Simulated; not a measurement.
ZnCdSe2:

```
CELL_PARAMETERS angstrom
4.15045 0.00000 0.00000
0.00000 4.15045 0.00000
0.00000 0.00000 5.96197
ATOMIC_POSITIONS crystal
Cd 0.00000 0.00000 0.00000
Se 0.50000 0.00000 0.27392
Se 0.00000 0.50000 0.72608
Zn 0.50000 0.50000 0.50000
```

The cell comes from a database or a generator and needn't be the stable form of this composition.

Base run:

- Program: an electronic-structure code
- Functional: LDA
- Potentials or basis: all-electron LAPW, scalar-relativistic
- Cutoff: 280 eV (chosen from the basis error)
- Basis error allowed: 0.002 eV/atom
- k mesh: 7 × 7 × 5
- Occupations: fermi-dirac, width 0.05 eV
- Spin: no spin polarisation

Its results: band gap on the k mesh 0.52 eV, direct; pressure -3.3 GPa; largest force 0.065 eV/Å.

After a change of settings the same cell gave: band gap on the k mesh 0.66 eV, direct; pressure -1.2 GPa; largest force 0.050 eV/Å. Which change was it?
A. functional from LDA to r2SCAN
B. functional from LDA to PBE
C. functional from LDA to PBEsol

C.

PBEsol binds less tightly than LDA, so the same cell stands under more pressure.

Wall-clock times with 4 atoms in the input: PBE band structure, 45 s; PBEsol band structure, 49 s; LDA band structure, 54 s; r2SCAN band structure, 55 s. They ran on 2 threads of Intel Xeon at 2.7 GHz. The times give a sense of scale, and aren't a controlled comparison. The hosts were shared with other jobs. The program was a development build.
